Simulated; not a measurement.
# Ti12NO: reference runs

Aim: a first look at Ti12NO with PBE, on the cell as given.

Program: an electronic-structure code. These are calculated values, not measurements. Logs are shortened: lines on timing, memory, paths and dates and some standing lists are left out, and cuts for length are marked.

### Step 1. The cell of the first run

The cell holds a slab with vacuum, 14 atoms: a = 5.742 Å, b = 5.742 Å, c = 23.848 Å, α = 90.00°, β = 90.00°, γ = 120.00°.

### Step 2. Single point, PBE

Contents of input.yaml:

```yaml
crystal:
  lattice:
    - [5.7417070632, 0.0, 0.0]
    - [-2.8708535316, 4.9724641778, 0.0]
    - [0.0, 0.0, 23.8480841858]
  atoms:
    - { symbol: Ti, position: [0.3333333333, 0.1666666667, 0.3354567158] }
    - { symbol: Ti, position: [0.3333333333, 0.6666666667, 0.3354567158] }
    - { symbol: Ti, position: [0.8333333333, 0.1666666667, 0.3354567158] }
    - { symbol: Ti, position: [0.8333333333, 0.6666666667, 0.3354567158] }
    - { symbol: Ti, position: [0.6666666667, 0.3333333333, 0.4337472986] }
    - { symbol: Ti, position: [0.6666666667, 0.8333333333, 0.4337472986] }
    - { symbol: Ti, position: [0.1666666667, 0.3333333333, 0.4337472986] }
    - { symbol: Ti, position: [0.1666666667, 0.8333333333, 0.4337472986] }
    - { symbol: Ti, position: [0.0, 0.5, 0.5320378814] }
    - { symbol: Ti, position: [0.0, 0.0, 0.5320378814] }
    - { symbol: Ti, position: [0.5, 0.5, 0.5320378814] }
    - { symbol: Ti, position: [0.5, 0.0, 0.5320378814] }
    - { symbol: "N", position: [0.1666666667, 0.3333333333, 0.6737683438] }
    - { symbol: O, position: [0.1666666667, 0.3333333333, 0.6251271201] }
hamiltonian:
  xc: pbe
  pseudopotentials: { kind: paw }
kpoints:
  mp_grid: { grid: [6, 6, 1] }
scf:
  occupations: { method: fermi_dirac, width: 0.05 }
output:
  forces: true
  eigenvalues: true
efield:
  axis: 3
  dipole_correction: true
  ramp_width: 0.04
```

Potentials or basis: built-in PAW.

Command:

```console
dft run input.yaml --threads 4 --pin off --max-ram 11264MiB --backend cpu --events-out ev --progress --plain --runs-dir out
```

What it wrote:

```text
Warning: RAYON_NUM_THREADS=4 ignored (pool sized by the plan → 4); use --threads N
Engine: dft, aarch64-unknown-linux-gnu
Pseudopotentials: kind: paw
Pseudopotential: Ti, paw, valence charge 12, recommended cutoff 420 eV (normal), Ti.paw
Pseudopotential: N, paw, valence charge 5, recommended cutoff 420 eV (normal), N.paw
Pseudopotential: O, paw, valence charge 6, recommended cutoff 420 eV (normal), O.paw
Functional definition: PBE
  parameter kappa = 0.804
  parameter beta = 0.06672455060314922
  exchange = pbe_x(kappa = kappa, mu = beta*pi^2/3)
  correlation = pbe_c(beta = beta)
Crystal: 14 atoms, lattice volume = 680.873 Å³
Basis set: ecut = 420 eV, 13327 PW (Γ), exchange–correlation on 80×80×320 points (8 copies of the dense FFT grid, shifted against one another)
[... 50 lines left out ...]
  E_efield     = 0.000053  (sawtooth field / dipole correction)
  E_vefield    = -1.090409  (∫n·V_field dr)
  E_ewald      = 55093.394865
  E_smearing   = -0.234624  (= −TS)
  E_closure    = 0.000000  (closes the sum)
  Σ components = -30936.677980   (vs F -30936.677980, Δ=0.00e0)
--- Forces (eV/Å), atoms counted from 1 ---
  atom   1  Ti    -0.01535127     0.00886306     0.29000256
  atom   2  Ti     0.00000000    -0.01772612     0.29000256
  atom   3  Ti     0.01535127     0.00886306     0.29000256
  atom   4  Ti     0.00000000     0.00000000     0.33411998
  atom   5  Ti    -0.00000000    -0.00505694    -0.12144263
  atom   6  Ti    -0.00437944     0.00252847    -0.12144263
  atom   7  Ti     0.00000000     0.00000000    -0.06401854
  atom   8  Ti     0.00437944     0.00252847    -0.12144263
  atom   9  Ti    -0.11787243     0.06805368     0.08813802
  atom  10  Ti     0.00000000    -0.13610736     0.08813802
  atom  11  Ti     0.11787243     0.06805368     0.08813802
  atom  12  Ti     0.00000000    -0.00000000    -0.31727675
  atom  13  N     -0.00000000     0.00000000     1.66027927
  atom  14  O      0.00000000    -0.00000000    -2.38330272
  max |Σ_I F_I| component: 1.05e-4 eV/Å
--- Band table (eV; the first three rows and the last of 7) ---
  k-point 0: bands = ["-55.4977", "-55.4825", "-55.3968", "-55.3968", "-55.3955", "-55.3866", "-55.3842", "-55.3842", "-55.2477", "-55.1702", "-55.1570", "-55.1570", "-32.0550", "-32.0304", "-32.0304", "-32.0043", "-31.9854", "-31.9854", "-31.9582", "-31.8859", "-31.8859", "-31.8838", "-31.7869", "-31.7097", "-31.7008", "-31.7008", "-31.5962", "-31.5962", "-31.5940", "-31.5677", "-31.5677", "-31.5618", "-31.5555", "-31.5555", "-31.5427", "-31.4250", "-31.4250", "-31.4191", "-31.4191", "-31.4152", "-31.3999", "-31.3999", "-31.3834", "-31.3074", "-31.3074", "-31.3070", "-31.1839", "-31.1839", "-25.7325", "-11.7850", "-7.2189", "-7.2189", "-6.0083", "-4.2525", "-2.9047", "-1.6755", "-1.0975", "-1.0975", "-1.0774", "-0.9695", "-0.9695", "-0.9679", "-0.5570", "-0.5570", "-0.5483", "-0.2769", "-0.2769", "-0.2731", "0.3576", "0.3576", "0.4120", "1.2033", "1.3036", "1.3036", "1.3048", "1.5810", "1.5810", "1.6004", "1.8309", "1.8384", "1.9787", "1.9836", "1.9836", "2.1049", "2.1049", "2.2886", "2.2886", "2.3308", "2.3308", "2.3773", "2.3773", "2.3802", "2.4330"]
  k-point 1: bands = ["-55.4909", "-55.4761", "-55.4032", "-55.3968", "-55.3959", "-55.3919", "-55.3856", "-55.3842", "-55.2421", "-55.1726", "-55.1602", "-55.1570", "-32.0305", "-32.0089", "-31.9988", "-31.9799", "-31.9644", "-31.9531", "-31.9445", "-31.8706", "-31.8699", "-31.8654", "-31.7836", "-31.7226", "-31.7106", "-31.7072", "-31.5969", "-31.5945", "-31.5868", "-31.5818", "-31.5815", "-31.5746", "-31.5717", "-31.5554", "-31.5421", "-31.4718", "-31.4621", "-31.4344", "-31.4278", "-31.4097", "-31.3959", "-31.3953", "-31.3720", "-31.3279", "-31.3271", "-31.2992", "-31.2206", "-31.1922", "-25.7325", "-11.7843", "-7.2230", "-7.2197", "-6.0027", "-4.0545", "-2.7139", "-1.4884", "-1.2397", "-1.0153", "-1.0061", "-0.9937", "-0.8680", "-0.8642", "-0.4251", "-0.3821", "-0.3723", "-0.1883", "-0.1737", "-0.1721", "0.4000", "0.4049", "0.4585", "1.1885", "1.2166", "1.2813", "1.3251", "1.4951", "1.5688", "1.5814", "1.6844", "1.7792", "1.8443", "1.8582", "1.8928", "2.0146", "2.1659", "2.1819", "2.2081", "2.2240", "2.2337", "2.2716", "2.2742", "2.4028", "2.4191"]
  k-point 2: bands = ["-55.4723", "-55.4586", "-55.4217", "-55.4099", "-55.3968", "-55.3960", "-55.3858", "-55.3843", "-55.2270", "-55.1843", "-55.1637", "-55.1570", "-31.9758", "-31.9563", "-31.9339", "-31.9127", "-31.9126", "-31.9058", "-31.8551", "-31.8372", "-31.8354", "-31.8262", "-31.7769", "-31.7516", "-31.7270", "-31.7270", "-31.6478", "-31.6406", "-31.6378", "-31.6312", "-31.5839", "-31.5686", "-31.5586", "-31.5569", "-31.5332", "-31.5310", "-31.5200", "-31.4601", "-31.4514", "-31.4052", "-31.3956", "-31.3849", "-31.3742", "-31.3701", "-31.3683", "-31.3171", "-31.2772", "-31.2145", "-25.7325", "-11.7828", "-7.2314", "-7.2213", "-5.9924", "-3.4921", "-2.1901", "-1.8238", "-1.0879", "-0.9817", "-0.8013", "-0.8006", "-0.5918", "-0.5838", "-0.2457", "0.0544", "0.0614", "0.0831", "0.1050", "0.1081", "0.5032", "0.5206", "0.6048", "0.9495", "1.1009", "1.1039", "1.1623", "1.1874", "1.3174", "1.3847", "1.3893", "1.5759", "1.6542", "1.6544", "1.7114", "1.7375", "1.7765", "1.8278", "1.8779", "1.9080", "1.9706", "2.0809", "2.2002", "2.2850", "2.2949"]
  k-point 6: bands = ["-55.4354", "-55.4344", "-55.4332", "-55.4237", "-55.4215", "-55.4213", "-55.3839", "-55.3725", "-55.2041", "-55.1892", "-55.1891", "-55.1497", "-31.8791", "-31.8789", "-31.8688", "-31.8563", "-31.8385", "-31.8311", "-31.8301", "-31.7908", "-31.7866", "-31.7787", "-31.7617", "-31.7540", "-31.7532", "-31.7529", "-31.7529", "-31.7412", "-31.7402", "-31.7308", "-31.5688", "-31.5457", "-31.5457", "-31.5444", "-31.5312", "-31.5305", "-31.5131", "-31.5064", "-31.4587", "-31.4580", "-31.4567", "-31.4046", "-31.3795", "-31.3747", "-31.3738", "-31.2938", "-31.2928", "-31.2804", "-25.7324", "-11.7817", "-7.2301", "-7.2300", "-5.9853", "-2.2118", "-2.2082", "-2.1982", "-1.1438", "-1.1334", "-1.0826", "0.0116", "0.0129", "0.0156", "0.0271", "0.0738", "0.1102", "0.5324", "0.5646", "0.6118", "0.6243", "0.6416", "0.6644", "0.7027", "0.7438", "0.7468", "0.7476", "0.8628", "1.0573", "1.0799", "1.1103", "1.1616", "1.1810", "1.2679", "1.2703", "1.3539", "1.4286", "1.5646", "1.6198", "1.7124", "1.7793", "2.2583", "2.2604", "2.3727", "2.5370"]
```

It took 13 s on 4 threads of Arm Neoverse V1, shared host; peak memory 1.5 GiB.

Results:

```
Free energy                     : -30936.6780 eV
Largest force                   : 2.383 eV/Å
Band gap on the k mesh          : none (metal or under the smearing width)
Work function of the upper face : 4.75 eV
Work function of the lower face : 4.62 eV
Dipole across the slab          : -0.020 e·Å
```

Forces on the atoms (eV/Å):
```
Ti  -0.015  0.009  0.290
Ti   0.000 -0.018  0.290
Ti   0.015  0.009  0.290
Ti   0.000  0.000  0.334
Ti   0.000 -0.005 -0.121
Ti  -0.004  0.003 -0.121
Ti   0.000  0.000 -0.064
Ti   0.004  0.003 -0.121
Ti  -0.118  0.068  0.088
Ti   0.000 -0.136  0.088
Ti   0.118  0.068  0.088
Ti   0.000  0.000 -0.317
N    0.000  0.000  1.660
O    0.000  0.000 -2.383
```

Caveat: an odd number of electrons without spin polarisation forces a metal; a magnetic or distorted state may lie lower; semilocal functionals often make such compounds metallic where correlation or magnetic order opens a gap, which also shifts bond lengths.
